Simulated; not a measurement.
**Ge (Germanium): a relaxation**

The task, for Ge (Germanium): find the bulk's equilibrium cell.

Method: DFT PBE+D3(BJ), scalar-relativistic, plane waves, PAW.

1 further run of the same task is left out (set aside as unsound or not needed).

## Step 1: The system as given

The structure is cubic, space group Fd-3m (No. 227). The conventional cell has a = 5.658 Å, b = 5.658 Å, c = 5.658 Å, α = 90.00°, β = 90.00°, γ = 90.00°. Ge (site symmetry -43m) is surrounded by 4 Ge at 2.45 Å.

As a file:

```xyz
2
Lattice="0.0000 2.8289 2.8289 2.8289 0.0000 2.8289 2.8289 2.8289 0.0000" Properties=species:S:1:pos:R:3 pbc="T T T"
Ge    0.0000    0.0000    0.0000
Ge    1.4145    1.4145    1.4145
```

Source of the structure: the Crystallography Open Database.

(A quick probe on a coarse mesh, which set the mesh and smearing, is not shown.)

## Step 3: Full relaxation

The input, input.yaml:

```yaml
crystal:
  lattice:
    - [0.0, 2.82891, 2.82891]
    - [2.82891, 0.0, 2.82891]
    - [2.82891, 2.82891, 0.0]
  atoms:
    - { symbol: Ge, position: [0.0, 0.0, 0.0] }
    - { symbol: Ge, position: [0.25, 0.25, 0.25] }
basis:
  ecutwfc: 420
kpoints:
  mp_grid: { grid: [14, 14, 14] }
hamiltonian:
  xc: pbe
  dispersion: d3bj
scf:
  occupations: { method: gaussian, width: 0.1 }
output:
  forces: true
  stress: true
  eigenvalues: true
relax:
  adjacent_minimum: "off"
  f_tol: 0.005
  max_steps: 80
  cell: { stress_tol: 0.05 }
```

On the command line:

```bash
$ dft run input.yaml --threads 1 --pin off --max-ram 2560MiB --backend cpu --events-out ev --progress --plain --runs-dir out
```

**Question.** What will these runs give? Wanted: bulk: relaxed cell; bulk: volume.

**Answer**, as computed:

| quantity | value |
| --- | --- |
| bulk: relaxed cell (conventional) | a = 5.699 Å, b = 5.699 Å, c = 5.699 Å, α = 90.00°, β = 90.00°, γ = 90.00° |
| bulk: space group (0.01 Å) | Fd-3m (No. 227) |
| bulk: volume | 23.14 Å³/atom |

Relaxation raised the bulk's volume by 2.2 %. Against the measured lattice constant a of Ge, 5.6578 Å (quoted in “Tuning superconductivity in nanosecond laser annealed boron doped Si1-xGex epilayers”, 2024, arxiv:2404.02748), the calculated 5.699 Å is off by +0.7 %. 2 values of this kind are on record in papers (5.6578 to 5.658 Å); this one was drawn at random among those near their median. That is the cell relaxed with PBE+D3(BJ), without thermal expansion or zero-point motion. Ge is measured to have a gap, so the metal found with PBE+D3(BJ) is a failure of that level.

Counted by bands, a gap of 0.03 eV stays open on the mesh in one run that reads as metallic: the smearing reaches across it.

**Sources of the measured values.**

The values are for bulk germanium in the cubic diamond structure (Fd-3m); all but the Raman line are taken from reference works and serve as general guides rather than fine tests. The room-temperature lattice constant is 0.5658 nm [5] and the density at 298 K is 5.3234 g/cm³ [6]; the two agree to within 0.1%. At room temperature the linear thermal expansion coefficient is 5.8 × 10⁻⁶ /K and the specific heat is 0.31 J/(g K) [7]. The room-temperature elastic constants are C11 = 1.289, C12 = 0.483 and C44 = 0.671, in units of 10¹² dyn/cm² [3]. Coherent inelastic neutron scattering at room temperature puts the zone-centre optical phonon at 9.02 ± 0.02 THz [1]. Micro-Raman scattering with 488 nm excitation gives 301 cm⁻¹ for the same mode in a bulk reference sample [8], which agrees within the neutron uncertainty. At X the neutron frequencies are 2.38 ± 0.02 THz (TA), 7.14 ± 0.02 THz (the degenerate LA/LO mode) and 8.17 ± 0.03 THz (TO) [1]. At L they are 1.87 ± 0.02 THz (TA), 6.63 ± 0.04 THz (LA), 7.27 ± 0.02 THz (the optical mode of L1 symmetry) and 8.55 ± 0.03 THz (TO) [1].

The fundamental gap is indirect, from Γ8 to L6, and magnetotransmission at 1.5 K gives 0.744 ± 0.001 eV [4]. The 1S indirect exciton, measured at 2.1 and 5.1 K, lies at 0.74046 ± 0.00003 eV [4], lower by the exciton binding energy of roughly 4 meV, so it is not itself the band gap. The direct gap at Γ, from magnetoabsorption, is 0.898 ± 0.001 eV at 1.5 K and 0.805 ± 0.001 eV at 293 K [4], a fall of 0.093 eV on warming. Electroreflectance at 10 K gives a valence-band spin-orbit splitting of 0.297 eV [4]. A static calculation without spin-orbit coupling misses the rise of the valence-band top by a third of this splitting, about 0.1 eV, as well as the zero-point lowering of the gaps, and both omissions make its gaps larger. The pressure coefficients are 5 × 10⁻⁶ eV cm²/kgf for the indirect gap and 12 × 10⁻⁶ eV cm²/kgf for the direct gap [9], or about 0.05 and 0.12 eV/GPa. The static dielectric constant at room temperature is 16.0 [7].

Cyclotron and magnetophonon resonance over 30–100 K give electron masses at the L minimum of 0.0807 ± 0.0008 m0 (transverse) and 1.57 ± 0.03 m0 (longitudinal) [2]. At 30 K the electron mass at Γ is 0.0380 ± 0.0005 m0 from piezomagnetoreflectance, and the split-off hole mass is 0.095 ± 0.007 m0 from piezomagnetoabsorption [2]. Cyclotron resonance at 4 K, with the field along [100], [110] and [111] in turn, gives heavy-hole masses of 0.284 ± 0.001, 0.352 ± 0.004 and 0.376 ± 0.001 m0, and light-hole masses of 0.0438 ± 0.0003, 0.0430 ± 0.0003 and 0.0426 ± 0.0002 m0 [2]. These hole masses describe orbits around the field direction, not the band curvature along it.

Sources

[1] a printed reference work, on heat capacities and phonon frequencies of group IV semiconductors
[2] a printed reference work, on effective masses and transport in group IV semiconductors
[3] a printed reference work, on silicon and semiconductor properties for mechanical sensors
[4] a printed reference work, on band gaps and excitons of Group IV semiconductors
[5] a printed reference work, on introduction to compound semiconductors and their properties
[6] a printed reference work, on unit conversions and silicon and germanium properties
[7] a printed reference work, on semiconductor property tables for germanium, silicon, gallium arsenide
[8] "Defect-free high Sn-content GeSn on insulator grown by rapid melting growth" (2016, doi:10.1038/srep38386)
[9] a printed reference work, on pressure dependence of semiconductor energy gaps

From “Tuning superconductivity in nanosecond laser annealed boron doped Si1-xGex epilayers”, 2024, arxiv:2404.02748, for a bulk crystal of Ge: lattice constant a 5.6578 Å.

Time and hardware: one of the runs behind this, the PBE+D3(BJ) relaxation (7 atoms in its input), took 3.1 min of wall time on one thread of Intel Xeon at 2.5 GHz (Skylake/Cascade Lake), with a peak memory of 0.6 GiB. The host was shared with other jobs. The program was a development build.
